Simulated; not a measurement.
# CaAs₂F₁₂: Quadrupolar parameters

The cell is a Materials Project structure (computed, not necessarily an observed phase), atoms as given.

```
Ca As F
1.0
     5.33801    0.00000    0.00000
     0.00000    5.33801    0.00000
     0.00000    0.00000    7.53197
Ca As F
1 2 12
Direct
  0.00000 0.00000 0.00000
  0.00000 0.50000 0.24905
  0.50000 0.00000 0.75095
  0.26323 0.22491 0.76817
  0.73677 0.77509 0.76817
  0.22491 0.73677 0.23183
  0.77509 0.26323 0.23183
  0.00000 0.50000 0.47393
  0.50000 0.00000 0.52607
  0.00000 0.50000 0.01092
  0.50000 0.00000 0.98908
  0.22491 0.26323 0.23183
  0.77509 0.73677 0.23183
  0.26323 0.77509 0.76817
  0.73677 0.22491 0.76817
```

Atom numbers follow the list; atoms alike are taken as one site, whose name carries the number of the first.

Computed with an electronic-structure code: DFT, r2SCAN, plane waves and PAW, scalar-relativistic, 500 eV cutoff, Γ-centred 4×4×3 k-points, Fermi–Dirac smearing 0.02 eV.

C_Q = eQV_zz/h, which is 24.18 MHz for Q = 1 b and V_zz = 10²¹ V/m²; η = (V_xx − V_yy)/V_zz. Directions are in the Cartesian axes of the cell vectors above, for the atom listed; none is given where the gradient is under 0.02 or η is above 0.95.

```json
{"site": "Ca", "first atom": "1", "first shell": "12 F at 2.54–2.67 Å", "V_zz (10²¹ V/m²)": "-0.71", "η": "0.00", "direction of V_zz (x, y, z)": "0.00 0.00 1.00"}
{"site": "As", "first atom": "2", "first shell": "6 F at 1.69–1.79 Å", "V_zz (10²¹ V/m²)": "2.05", "η": "0.62", "direction of V_zz (x, y, z)": "1.00 0.00 0.00"}
{"site": "F4", "first atom": "4", "first shell": "1 As at 1.75 Å; also 1 Ca at 2.54 Å", "V_zz (10²¹ V/m²)": "18.59", "η": "0.21", "direction of V_zz (x, y, z)": "0.76 -0.64 -0.12"}
{"site": "F8", "first atom": "8", "first shell": "1 As at 1.69 Å", "V_zz (10²¹ V/m²)": "21.9", "η": "0.02", "direction of V_zz (x, y, z)": "0.00 0.00 1.00"}
{"site": "F10", "first atom": "10", "first shell": "1 As at 1.79 Å; also 2 Ca at 2.67 Å", "V_zz (10²¹ V/m²)": "15.94", "η": "0.43", "direction of V_zz (x, y, z)": "0.00 0.00 1.00"}
```

An axis of threefold or higher order runs through Ca, so V_zz lies along it and η is zero. At F4, F8 and F10 V_zz points along its bond to As (within 5°) in each case.

The largest force is 0.3 eV/Å, so the atoms aren't at the calculated equilibrium and relaxing them would move these values.

A run of the calculation behind this (15 atoms in its input) needed 52 s of wall time on one thread of Arm Neoverse V1. Launch command: `dft run input.yaml --threads 1 --pin off --max-ram 2560MiB --backend cpu --events-out ev --progress --plain --runs-dir out`. The host was shared, so the time is rough. The program was a development build.
